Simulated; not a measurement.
A plane-wave DFT run (scalar-relativistic PAW potentials unless the input names others): input and command.

```yaml
crystal:
  lattice:
    - [0.0, -3.1398067965, 0.0]
    - [0.0, 0.0, -3.1398067965]
    - [15.4194203896, 0.0, 0.0]
  atoms:
    - { symbol: Ta, position: [0.5, 0.5, 0.0508965116] }
    - { symbol: Ta, position: [0.5, 0.5, 0.2545232834] }
    - { symbol: Ta, position: [0.5, 0.5, 0.4581500551] }
    - { symbol: Ru, position: [1.0, 1.0, 0.1527098975] }
    - { symbol: Ru, position: [1.0, 1.0, 0.3563366693] }
    - { symbol: Ru, position: [1.0, 1.0, 0.559963441] }
basis:
  ecutwfc: 420
kpoints:
  mp_grid: { grid: [19, 19, 7] }
hamiltonian:
  xc: pbesol
scf:
  occupations: { method: gaussian, width: 0.15 }
  max_iter: 80
output:
  forces: true
  eigenvalues: true
  stress: true
accuracy: 2.5
```

```bash
dft run input.yaml --threads 2 --pin off --max-ram 5120MiB --backend cpu --events-out ev --progress --plain --runs-dir out
```

Task: What is wrong with this input?

Result: The program refuses it, because of a value of the wrong type (accuracy: not typed → 2.5). Without that key it is accepted.

Abridged log:
```
Error: YAML parse error: error: line 26 column 1: unknown variant `2.5`, expected one of low, medium, high
  --> <input>:26:1
   |
24 |   eigenvalues: true
25 |   stress: true
26 | accuracy: 2.5
   | ^ unknown variant `2.5`, expected one of low, medium, high
```